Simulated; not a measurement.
# V2O3 (R-3c): electronic structure

What is the electronic structure of V2O3 (R-3c) at the cell found before?

Program: an electronic-structure code. Level of theory: DFT PBE+U (U_eff = 3.2 eV on V 3d), scalar-relativistic, plane waves, PAW. These are calculated values, not measurements.

**1. The structure to begin with**

Symmetry: R-3c, No. 167, trigonal system. Conventional cell: a = 5.102 Å, b = 5.102 Å, c = 14.048 Å, α = 90.00°, β = 90.00°, γ = 120.00°. V (site symmetry 3) is surrounded by 6 O at 2.01 to 2.10 Å. O (site symmetry 2) has 4 V at 2.01 to 2.10 Å as nearest neighbours.

Coordinates:

```xyz
10
Lattice="2.5500 1.4722 4.6823 -2.5516 1.4723 4.6831 -0.0007 -2.9459 4.6831" Properties=species:S:1:pos:R:3 pbc="T T T"
V    -0.0007   -0.0006    4.9346
V    -0.0003   -0.0004    2.0896
V    -0.0017   -0.0007    9.1138
V    -0.0022   -0.0010   11.9589
O    -1.0081    1.4721    8.1947
O    -0.7734   -1.6091    8.1952
O     1.7772    0.1346    8.1949
O     1.0058   -1.4734    5.8534
O     0.7711    1.6075    5.8533
O    -1.7797   -0.1360    5.8539
```

The moments start at V 1.67, -1.67 μB.

**2. The electronic structure**

input.yaml

```yaml
crystal:
  lattice:
    - [2.5499608459, 1.4722206798, 4.6822979261]
    - [-2.551633414, 1.4723415039, 4.6830730991]
    - [-0.0007316473, -2.9459499483, 4.6830730013]
  atoms:
    - { symbol: V, position: [0.3512709074, 0.3512267629, 0.3512802117], spin: 1.67 }
    - { symbol: V, position: [0.1487290832, 0.1487197924, 0.1487732442], spin: -1.67 }
    - { symbol: V, position: [0.6487449019, 0.6487832649, 0.648691315], spin: -1.67 }
    - { symbol: V, position: [0.8512551123, 0.8513086832, 0.85121672], spin: 1.67 }
    - { symbol: O, position: [0.5526813191, 0.9473099737, 0.2499639876] }
    - { symbol: O, position: [0.2500000034, 0.5526479629, 0.9473520321] }
    - { symbol: O, position: [0.9473186907, 0.250036004, 0.5526900252] }
    - { symbol: O, position: [0.4473282148, 0.052658888, 0.7500002154] }
    - { symbol: O, position: [0.7499999966, 0.4473088804, 0.0526911311] }
    - { symbol: O, position: [0.0526717707, 0.7499997879, 0.4473411174] }
basis:
  ecutwfc: 420
  ecutrho_ratio: 4
kpoints:
  mp_grid: { grid: [4, 4, 4] }
  band_path:
    path:
      - [[0.0, 0.0, 0.0], [-3.0e-08, -0.36627429, 0.36627424]]
      - [[-1.0e-08, 0.36627426, 0.63372572], [0.0, 0.5, 0.5], [0.0, 0.0, 0.0], [-0.5, 0.0, 0.0], [-0.50000002, -0.23257984, 0.23257981]]
      - [[-0.50000002, -0.76742019, -0.23257984], [-0.5, -0.5, -0.5], [0.0, 0.0, 0.0]]
      - [[-0.50000002, -0.50000002, -2.0e-08], [0.0, 0.0, 0.0], [-2.0e-08, -2.0e-08, 0.49999998]]
    npoints: 10
hamiltonian:
  xc: pbe
  hubbard: { sites: [{ species: V, l: d, u_eff: 3.25 }] }
scf:
  occupations: { method: gaussian, width: 0.05 }
  lower_state_search: "off"
  n_extra_bands: 35
output:
  forces: true
  stress: true
  eigenvalues: true
  populations: true
  hubbard: { sites: [{ species: V, l: d }] }
  dos: { projected: true, de: 0.02, nscf_kmesh: { grid: [6, 6, 6] } }
  bader: false
magnetization:
  spin_polarized: true
checkpoint:
  read: start.run
  write: ck
  compress: false
  write_wavefunctions: false
  write_every: 100000
```

start.run is the folder with the converged state of an earlier run on this cell.

The run is started by

```bash
$ dft run input.yaml --threads 4 --pin off --max-ram 10240MiB --backend cpu --events-out ev --progress --plain --runs-dir out
```

Before running it: what results should come out? Wanted: pressure; gap; spin moments in spheres.

As calculated:

| quantity | value |
| --- | --- |
| pressure | 0.01 GPa |
| gap | 1.64 eV on the path, direct |
| spin moments in spheres | V 1.52, -1.52 μB |

In words: Only this one magnetic order is considered here. It has a direct gap of 1.64 eV on the path (valence top between Γ and C, conduction bottom at Γ); the top 0.3 eV of the valence band is led by V 3d (67 % of the projected weight, then O 2p with 32 %), the lowest 0.3 eV of the conduction band by V 3d (91 % of the projected weight). A measured lattice constant a of V2O3 is 4.9473 Å (powder; “Defect engineering on V2O3 cathode for long-cycling aqueous zinc metal batteries”, 2021, pmc:8617200); the calculated 5.102 Å misses it by +3.1 %. The calculation is for 0 K without zero-point motion. A measured lattice constant c of V2O3 is 13.999 Å (powder; “Defect engineering on V2O3 cathode for long-cycling aqueous zinc metal batteries”, 2021, pmc:8617200); the calculated 14.048 Å misses it by +0.4 %. With a Hubbard U or exact exchange the result depends on the state in which the open shell ends, and a lower one can't be excluded.

**Sources of the measured values.**

**Q: Which phase do the values describe?**
A: They describe the rhombohedral $R\bar{3}c$ phase, a paramagnetic metal when undoped. On cooling it gives way to an antiferromagnetic insulator at $\approx 150$ K [10] or $\approx 155$ K [3], both figures quoted from earlier work. A static calculation on the corundum cell therefore treats a structure that is not the zero-kelvin ground state.

**Q: What are the cell dimensions?**
A: Joint neutron and X-ray refinement of a powder with about 5.7% vanadium vacancies gives $a = 4.9473 \pm 0.0001$ Å and $c = 13.9990 \pm 0.0005$ Å [7]. Epitaxial films on $\mathrm{Al_2O_3}$ (0001), grown at different oxygen flows, reach $c = 13.967$ Å at most [5]. In a film with 5% Cr, $c$ is 13.97 Å inside an electrically switched filament, longer than in the surrounding film, while $a$ is shorter [6]. Strain, doping and stoichiometry all differ here, so the spread in $c$ is no measure of experimental error.

**Q: Where are the Raman modes?**
A: For an 84 nm metallic film on R-plane sapphire at 300 K, the $A_{1g}$ line peaks at 236 cm$^{-1}$, but a Fano fit puts the bare frequency at 244 cm$^{-1}$ [8]. The fitted value is the better one to set beside a calculated phonon, because the asymmetry displaces the maximum. The same fit gives $E_g$ modes at 206 cm$^{-1}$ (very broad) and 295 cm$^{-1}$ [8].

Insulating Cr-doped crystals at room temperature have $A_{1g}$ at 245 cm$^{-1}$ with 2.5% Cr and 253 cm$^{-1}$ with 3.8% Cr, a difference put down to composition [6]. The 2.5% crystal also shows $E_g$ modes near 210 and 305 cm$^{-1}$ and a second $A_{1g}$ mode near 510 cm$^{-1}$ [6].

**Q: What is known of the electronic states?**
A: Photoemission from metallic crystals at 175 K places the lower Hubbard band 1.2 eV below $E_F$, as a peak in extracted bulk spectra [3], or at about 1.5 eV, as a shoulder in a soft X-ray spectrum [4]. The way the feature is read may account for part of the difference. The occupied part of the V $3d$ quasiparticle band, nearer $E_F$, is about 0.5 eV wide at one photon energy [4], and a parabola with $m^* = 3.5\,m_e$ describes the quasiparticle band of a film at 180 K [9].

Deeper down, at 200 K, a broad O $2p$ feature is centred near 6 eV at low photon energies and splits into three peaks with soft X-rays; a hard X-ray peak near 8 eV is assigned to V $4s$ with the help of $GW$ calculations [2]. The optical conductivity of a metallic polycrystalline film has a peak at 0.5 eV [12].

**Q: What are the resistivity and formation enthalpy?**
A: Room-temperature resistivity averages $450 \pm 150$ $\mu\Omega$ cm over unpatterned epitaxial films [10]; a relaxed 62 nm film gives 394 $\mu\Omega$ cm [11], within that range. The compiled standard formation enthalpy is $-1218.8 \pm 6.3$ kJ/mol [1].

Sources

[1] a printed reference work, on standard thermodynamic data of minerals and elements
[2] "Valence band electronic structure of V2O3: identification of V and O bands" (2009, arXiv:0903.4303)
[3] "Photoemission study of (V$_{1-x}$M$_x$)$_2$O$_3$ (M=Cr, Ti)" (2006, arXiv:cond-mat/0608380)
[4] "Soft X-ray angle-resolved photoemission with micro-positioning techniques for metallic V2O3" (2015, doi:10.1107/S1600577515003707)
[5] "Tuning metal-insulator transitions in epitaxial V$_2$O$_3$ thin films" (2018, arXiv:1801.07075)
[6] "Lattice contraction induced by resistive switching in chromium-doped V2O3: a hallmark of Mott physics" (2021, arXiv:2105.05093)
[7] "Defect engineering on V2O3 cathode for long-cycling aqueous zinc metal batteries" (2021, doi:10.1038/s41467-021-27203-w)
[8] "Terahertz displacive excitation of a coherent Raman-active phonon in V$_2$O$_3$" (2022, arXiv:2203.03656)
[9] "Imaging the itinerant-to-localized transmutation of electrons across the metal-to-insulator transition in V$_2$O$_3$" (2022, arXiv:2207.04287)
[10] "Mesoscopic electronic heterogeneities in the transport properties of V2O3 thin films" (2008, arXiv:0807.4370)
[11] "Confinement-Induced Isosymmetric Metal-Insulator Transition in Ultrathin Epitaxial V2O3 Films" (2023, arXiv:2312.04425)
[12] "Electrodynamics of the vanadium oxides VO2 and V2O3" (2008, arXiv:0803.2739)

From “Defect engineering on V2O3 cathode for long-cycling aqueous zinc metal batteries”, 2021, pmc:8617200, for a powder of V2O3: lattice constant a 4.9473 ± 0.0001 Å; lattice constant c 13.999 ± 0.0005 Å.

Run time: the run behind this (10 atoms in its input, 2 SCF iterations) took 24 s of wall time on 4 threads of AMD EPYC 9R45 (Zen 5), with a peak memory of 1.7 GiB. The host was shared, so the time is rough. The program was a development build.
